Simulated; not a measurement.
# MnIr (P4/mmm): single point with PBEsol

Aim: the single point of MnIr with PBEsol.

Program: an electronic-structure code. These are calculated values, not measurements. Logs are shortened: lines on timing, memory, paths and dates and some standing lists are left out, and cuts for length are marked.

**1. The cell of the first run**

The structure is tetragonal, space group P4/mmm (No. 123). The conventional cell has a = 2.726 Å, b = 2.726 Å, c = 3.643 Å, α = 90.00°, β = 90.00°, γ = 90.00°. Ir (site symmetry 4/mmm) is surrounded by 8 Mn at 2.65 Å and 4 Ir at 2.73 Å. Around Mn (site symmetry 4/mmm) lie 8 Ir at 2.65 Å and 4 Mn at 2.73 Å.

**2. Single point, PBEsol, collinear spin, ferromagnetic start (strain_z_fixed_volume = 0)**

Input file input.yaml:

```yaml
crystal:
  lattice:
    - [2.7258966415, 0.0, 0.0]
    - [0.0, 2.7258966415, 0.0]
    - [0.0, 0.0, 3.643]
  atoms:
    - { symbol: Ir, position: [0.0, 0.0, 0.0], spin: 0.6 }
    - { symbol: Mn, position: [0.5, 0.5, 0.5], spin: 4.0 }
kpoints:
  mp_grid: { grid: [10, 10, 7] }
scf:
  occupations: { method: fermi_dirac, width: 0.05 }
hamiltonian:
  xc: pbesol
  pseudopotentials: { kind: all_electron, lapw: { basis_error: 0.001 } }
magnetization:
  spin_polarized: true
output:
  forces: true
  stress: true
  eigenvalues: true
```

Potentials or basis: all-electron LAPW, scalar-relativistic.

Run with:

```bash
> dft run input.yaml --threads 2 --pin off --max-ram 6144MiB --backend cpu --events-out ev --progress --plain --runs-dir out
```

Standard output:

```text
Warning: RAYON_NUM_THREADS=2 ignored (pool sized by the plan → 2); use --threads N
LAPW: plane waves up to 8.573 Å⁻¹, error target 1.0e-3 eV per atom; small_component_spin mean_spin; Mn in spheres of 1.289 Å, 15 of its electrons in bands, Dirac shells []; Ir in spheres of 1.363 Å, 41 of its electrons in bands, Dirac shells [] (how accurate: hamiltonian.pseudopotentials.lapw.basis_error, Limitations)
Engine: dft, x86_64-unknown-linux-gnu
Pseudopotentials: kind: all_electron
Pseudopotential: Ir, LAPW, valence charge 41, lapw/all_electron/scalar/gaussian/Ir, Koelling and Harmon's equation, gaussian nucleus
Pseudopotential: Mn, LAPW, valence charge 15, lapw/all_electron/scalar/gaussian/Mn, Koelling and Harmon's equation, gaussian nucleus
Functional definition: PBEsol
  exchange = pbesol_x
  correlation = pbesol_c
Crystal: 2 atoms, lattice volume = 27.069 Å³
Basis set: ecut = 280.01961304838596 eV, 285 PW (Γ), exchange–correlation at level 2
Bands: 37, of which v1, the nominal top of the filled ones, is band 28 counted from 1 (27 counted from 0)
Symmetry: 16 space group operations
Space group: P4/mmm (ITA 123), of the structure as read, at distance tolerance 3.0e-5 Å
Magnetic group: BNS 123.339 (UNI 999), of the structure as read, at distance tolerance 3.0e-5 Å
k-points: 84 of 700
Non-local potential: Ir, projectors of the file, none
Non-local potential: Mn, projectors of the file, none
Initial density: superposition of atomic densities (chi_scale 0.1, normalization cell)
Starting moments: Σ|m| = 4.6 μB on 2 of 2 sites
Initial wavefunctions: plane waves of lowest kinetic energy (no species holds an atomic orbital)
Functional: x = pbesol(κ = 0.804, μ = 0.12345679012345678), c = pbesol(β = 0.046)
iter 1 solved again at ethr=1.11e-4 eV; its pass at ethr=1.00e-1 eV (dr2=6.20e-2 eV) is discarded
SCF iter   1: F=—  HF=-516387.984061 eV  |F-HF|=—  |Δ(HF+E_count)|=         —  Δρ=4.13e-2 (↑4.13e-2 ↓3.92e-2)  dr2=6.23e-2  dr2_m=3.85e-1  M=2.688 μB ∫|m|=2.927 μB  β_m=0.30  ethr=1.11e-4  ⟨swp⟩=3.0  Hψ=41778  notcnv=0
Mixer restart at iter 1: flushing history
preconditioner: auto → Kerker (q_TF=auto, 3.080 Å⁻¹)  [metal: Δε(μ)=0.002 eV  Ē_g=11.733 eV  σ=0.050 eV  W_gap=0.01  n_scr=14 (ndim 8)  ℏωp=28.5 eV  f_vac=0.000  D(μ)=2.79/eV (n_scr^D=36)]
spin=Collinear: Kerker preconditioning applied to the charge; magnetization (m = ρ↑ − ρ↓) channel mixes plain (no charge-response kernel on spin).
SCF iter   2: F=—  HF=-516387.913607 eV  |F-HF|=—  |Δ(HF+E_count)|=   7.05e-2  Δρ=2.85e-2 (↑2.85e-2 ↓2.76e-2)  dr2=3.10e-2  dr2_m=1.88e-1  M=2.679 μB ∫|m|=2.948 μB  β_m=0.60  ethr=1.11e-4  ⟨swp⟩=2.2  Hψ=18800  notcnv=0
SCF iter   3: F=—  HF=-516388.273100 eV  |F-HF|=—  |Δ(HF+E_count)|=         —  Δρ=3.54e-2 (↑3.54e-2 ↓3.41e-2)  dr2=8.70e-3  dr2_m=2.96e-1  M=1.568 μB ∫|m|=1.933 μB  β_m=1.00  ethr=5.54e-5  ⟨swp⟩=2.6  Hψ=19108  notcnv=0
Mixer restart at iter 3: flushing history
SCF iter   4: F=—  HF=-516388.135033 eV  |F-HF|=—  |Δ(HF+E_count)|=   1.38e-1  Δρ=1.66e-2 (↑1.66e-2 ↓5.09e-3)  dr2=1.30e-1  dr2_m=2.13e-2  M=1.838 μB ∫|m|=2.247 μB  β_m=0.60  ethr=8.93e-5  ⟨swp⟩=3.0  Hψ=19380  notcnv=0
SCF iter   5: F=—  HF=-516388.103175 eV  |F-HF|=—  |Δ(HF+E_count)|=   3.19e-2  Δρ=1.72e-2 (↑1.72e-2 ↓5.19e-3)  dr2=1.17e-1  dr2_m=2.17e-2  M=1.469 μB ∫|m|=1.795 μB  β_m=0.41  ethr=8.93e-5  ⟨swp⟩=3.0  Hψ=18977  notcnv=0
iter 6 solved again at ethr=3.05e-6 eV; its pass at ethr=8.93e-5 eV (dr2=1.71e-3 eV) is discarded
SCF iter   6: F=—  HF=-516387.948315 eV  |F-HF|=—  |Δ(HF+E_count)|=   1.55e-1  Δρ=2.83e-3 (↑2.81e-3 ↓2.83e-3)  dr2=1.71e-3  dr2_m=1.69e-3  M=1.577 μB ∫|m|=1.949 μB  β_m=0.40  ethr=3.05e-6  ⟨swp⟩=2.0  Hψ=30397  notcnv=0
SCF iter   7: F=—  HF=-516387.948337 eV  |F-HF|=—  |Δ(HF+E_count)|=         —  Δρ=2.30e-3 (↑1.72e-3 ↓2.30e-3)  dr2=2.14e-3  dr2_m=7.95e-4  M=1.581 μB ∫|m|=1.954 μB  β_m=0.28  ethr=3.05e-6  ⟨swp⟩=2.0  Hψ=17500  notcnv=0
the basis was enlarged: its passes take 2.0 MiB over the memory plan, 2 of 2 planned eigensolver slots
SCF iter   8: F=—  HF=-516387.948547 eV  |F-HF|=—  |Δ(HF+E_count)|=   2.10e-4  Δρ=5.44e-4 (↑5.44e-4 ↓5.15e-4)  dr2=6.39e-4  dr2_m=1.41e-5  M=1.555 μB ∫|m|=1.920 μB  β_m=0.48  ethr=3.05e-6  ⟨swp⟩=2.0  Hψ=17477  notcnv=0
SCF iter   9: F=—  HF=-516387.948422 eV  |F-HF|=—  |Δ(HF+E_count)|=   1.25e-4  Δρ=7.44e-4 (↑7.44e-4 ↓5.30e-4)  dr2=1.48e-4  dr2_m=9.08e-5  M=1.549 μB ∫|m|=1.911 μB  β_m=0.74  ethr=1.14e-6  ⟨swp⟩=2.0  Hψ=17503  notcnv=0
SCF iter  10: F=—  HF=-516387.948579 eV  |F-HF|=—  |Δ(HF+E_count)|=   1.57e-4  Δρ=3.28e-4 (↑2.11e-4 ↓3.28e-4)  dr2=9.26e-5  dr2_m=1.05e-5  M=1.560 μB ∫|m|=1.926 μB  β_m=0.74  ethr=2.64e-7  ⟨swp⟩=2.0  Hψ=17503  notcnv=0
SCF iter  11: F=—  HF=-516387.948560 eV  |F-HF|=—  |Δ(HF+E_count)|=   1.85e-5  Δρ=1.69e-4 (↑1.69e-4 ↓1.06e-4)  dr2=7.35e-6  dr2_m=4.17e-6  M=1.558 μB ∫|m|=1.922 μB  β_m=0.80  ethr=1.65e-7  ⟨swp⟩=2.0  Hψ=17503  notcnv=0
SCF iter  12: F=—  HF=-516387.948558 eV  |F-HF|=—  |Δ(HF+E_count)|=   2.62e-6  Δρ=1.09e-4 (↑1.09e-4 ↓7.10e-5)  dr2=2.25e-6  dr2_m=1.86e-6  M=1.558 μB ∫|m|=1.922 μB  β_m=0.89  ethr=1.31e-8  ⟨swp⟩=2.0  Hψ=17503  notcnv=0
SCF iter  13: F=—  HF=-516387.948556 eV  |F-HF|=—  |Δ(HF+E_count)|=   1.50e-6  Δρ=1.76e-5 (↑1.76e-5 ↓1.00e-5)  dr2=1.36e-7  dr2_m=3.87e-8  M=1.559 μB ∫|m|=1.923 μB  β_m=0.89  ethr=4.01e-9  ⟨swp⟩=2.0  Hψ=17503  notcnv=0
SCF iter  14: F=—  HF=-516387.948556 eV  |F-HF|=—  |Δ(HF+E_count)|=   5.20e-8  Δρ=6.93e-6 (↑6.25e-6 ↓6.93e-6)  dr2=1.72e-9  dr2_m=1.03e-8  M=1.559 μB ∫|m|=1.923 μB  β_m=0.79  ethr=2.42e-10  ⟨swp⟩=2.0  Hψ=17503  notcnv=0
SCF iter  15: F=-516387.948556 eV  HF=-516387.948556 eV  |F-HF|=4.66e-10  |Δ(HF+E_count)|=   7.63e-9  Δρ=1.16e-6 (↑1.16e-6 ↓9.34e-7)  dr2=1.75e-10  dr2_m=2.34e-10  M=1.559 μB ∫|m|=1.923 μB  ethr=6.25e-12 (applied; sched 3.07e-12)  ⟨swp⟩=2.0  Hψ=17508  notcnv=0
SCF 1 converged in 15 iterations: F = -516387.948556 eV  dr2 = 1.75e-10
SCF converged after 15 iterations
Magnetization: 1.5587 μB (28.7794 up, 27.2206 down)
Absolute magnetization: 1.9235 μB (∫|ρ↑−ρ↓|)
Spin contamination: 0.1184 ħ² per cell (⟨S²⟩ above its minimum at these occupations)
Per-site moments (μB) at R_I (Å): [(-0.1501346679780653, 1.3629483004404872), (1.711274973696792, 1.289054393839295)]
Free energy (F): -516387.948556 eV
Harris-Foulkes:  -516387.948556 eV  (|F-HF|=4.66e-10)
Internal energy: -516387.931777 eV  (E = F + TS)
E sigma→0 (E₀):  -516387.940166 eV
Entropy (-TS):   -0.016780 eV (-8.390 meV/atom)
Fermi energy:    24.352489 eV
--- Per-component energies (eV) ---
  E_band       = -3254.526365
  E_kinetic    = 580506.135019
  E_xc         = -10728.541278
  E_electrostatic = -1086165.525517  (all electrons and nuclei)
  E_smearing   = -0.016780  (= −TS)
  E_closure    = 0.000000  (closes the sum)
  E_atoms      = -516367.498270  (free atoms, spherical and without spin; not in F)
  Σ components = -516387.948556   (vs F -516387.948556, Δ=0.00e0)
  Basis errors (estimates in eV, not in F): energy 2.4e-4 per atom: plane waves 1.9e-4 (9.8e-5 summed), levels above the bands 7.8e-118, relativity 3.1e-8, radial functions 5.0e-5, core shells 3.5e-7; eigenvalues (radial functions only) 2.3e-6; not estimated: angular momenta, meshes, grids; target (lapw.basis_error) 1.0e-3; muffin-tin radii Mn 1.289 Å, Ir 1.363 Å
--- Forces (eV/Å), atoms counted from 1 ---
  atom   1  Ir    -0.00000000     0.00000000     0.00000000
  atom   2  Mn    -0.00000000     0.00000000     0.00000000
  max |Σ_I F_I| component: 6.90e-31 eV/Å
--- Stress (GPa, compression-positive) ---
      -22.883754       0.000000       0.000000
        0.000000     -22.883754       0.000000
        0.000000       0.000000     -14.954339
  P = ⅓ Tr σ = -20.2406 GPa (-202.406 kbar)
--- Band table (eV; the first three rows and the last of 168) ---
  k-point 0 ↑: bands = ["-260.5600", "-260.5345", "-260.5345", "-260.5345", "-260.5073", "-67.9990", "-55.5815", "-32.4278", "-32.4219", "-32.4219", "-32.4091", "-32.3943", "-32.3943", "-32.3872", "-24.9631", "-24.6747", "-24.6747", "-24.3587", "-24.2652", "-24.2652", "14.8592", "18.2652", "18.5376", "21.7965", "21.7965", "22.5443", "23.3578", "23.8167", "25.2039", "25.5719", "25.5719", "27.3888", "36.1464", "36.1859", "36.1859", "40.9423", "44.0231"]
  k-point 1 ↑: bands = ["-260.5600", "-260.5345", "-260.5345", "-260.5345", "-260.5073", "-67.9990", "-55.5816", "-32.4278", "-32.4219", "-32.4219", "-32.4091", "-32.3943", "-32.3943", "-32.3873", "-24.9421", "-24.6676", "-24.6676", "-24.3845", "-24.2725", "-24.2725", "15.1296", "18.4016", "18.6299", "21.9137", "21.9137", "22.3843", "23.4215", "23.6673", "25.1246", "25.2499", "25.2499", "26.3155", "36.8088", "36.8088", "37.4235", "40.7736", "44.5950"]
  k-point 2 ↑: bands = ["-260.5600", "-260.5345", "-260.5345", "-260.5345", "-260.5073", "-67.9988", "-55.5817", "-32.4278", "-32.4219", "-32.4219", "-32.4091", "-32.3943", "-32.3943", "-32.3873", "-24.8861", "-24.6507", "-24.6507", "-24.4513", "-24.2898", "-24.2898", "15.8568", "18.7299", "18.8672", "21.9985", "22.2633", "22.2633", "23.2800", "23.5913", "24.3180", "24.4892", "24.4892", "24.9200", "38.4265", "38.4265", "39.5960", "40.5171", "44.5458"]
  k-point 83 ↓: bands = ["-260.5660", "-260.5506", "-260.5506", "-260.5322", "-260.5228", "-68.0190", "-53.7038", "-32.4475", "-32.4365", "-32.4365", "-32.4206", "-32.4098", "-32.4096", "-32.4096", "-25.0731", "-25.0731", "-24.7997", "-22.7065", "-22.7065", "-22.5747", "18.5749", "19.9024", "19.9024", "21.8439", "22.8871", "22.8871", "23.9551", "25.3955", "26.1858", "26.2448", "32.0838", "32.0838", "33.6227", "33.9184", "34.5568", "34.7486", "34.7486"]
```

Wall time 30 s (2 threads of Intel Xeon 6975P-C (Granite Rapids), shared host); peak memory 0.72 GiB.

What came out:

```yaml
Free_energy: -516387.9486 eV
Pressure: -20.2 GPa
Band_gap_on_the_k_mesh: none (metal or under the smearing width)
Net_moment: 1.56 μB per cell
Absolute_moment: 1.92 μB per cell
Site_moments: Ir -0.15; Mn +1.71 μB
```

Stress tensor (GPa, compression positive):
```
-22.88   0.00   0.00
  0.00 -22.88   0.00
  0.00   0.00 -14.95
```

Caveat: the starting moments weren't kept.
